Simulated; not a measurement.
¹¹⁹Sn Mössbauer parameters in La2SnS5

Cell: a Materials Project structure (computed, not necessarily an observed phase).

Space group Pbam (No. 55); a = 7.9839, b = 11.3341, c = 4.0190 Å.

| site | Wyckoff | site symmetry | x | y | z |
| --- | --- | --- | --- | --- | --- |
| La | 4h | ..m | 0.5751 | 0.1689 | 0.5000 |
| Sn | 2a | ..2/m | 0.5000 | 0.5000 | 0.0000 |
| S7 | 4h | ..m | 0.6872 | 0.4307 | 0.5000 |
| S11 | 4g | ..m | 0.8577 | 0.2016 | 0.0000 |
| S13 | 2c | ..2/m | 0.5000 | 0.0000 | 0.0000 |

One atom of each set is listed.

The numbers come from a DFT calculation (r2SCAN, plane waves and PAW, scalar-relativistic, 500 eV cutoff, Γ-centred 4×3×8 k-points, Fermi–Dirac smearing 0.05 eV).

Isomer shifts (against SnO₂) follow from the electron density at the nucleus, δ = α(ρ − ρ₀), with α = 0.093 mm s⁻¹ a₀³ and ρ₀ = 183072.84 a₀⁻³ from a line fitted to 8 measured compounds at this level of theory (rms miss 0.14 mm/s). ΔE_Q = ½eQV_zz(1 + η²/3)^½ with Q = -0.132 b for the 23.9 keV state.

Question: What would the ¹¹⁹Sn spectrum's parameters be?

Answer: 

| site | atoms | first shell | ρ − ρ₀ (a₀⁻³) | δ (mm/s) | ΔE_Q (mm/s) | η |
| --- | --- | --- | --- | --- | --- | --- |
| Sn | 2 | 6 S at 2.55–2.62 Å | 13.3 | 1.24 | -0.38 | 0.61 |

The shift of Sn is between ionic Sn(IV) and covalent tin.

Without spin–orbit coupling (the program notes it for Sn) the gradients can shift by some per cent, and by up to a factor of two, as the program warns. With a gap of 0.22 eV under a smearing of 0.05 eV the band edges are partly filled, so small gradients can hang on the smearing and the k-mesh. With these PAW files V_zz is typically within 2 to 3 % of all-electron values, but misses above 10 % occur on Sn.

The run took 1.7 min of wall time (1.7 min of CPU time) and 1.7 GiB at its peak, on 1 thread of Intel Xeon 6975P-C (Granite Rapids) (x86_64; 32 cores open to the job, memory cap 2.5 GiB, no GPU), a shared host with a load of 0.5 a core.
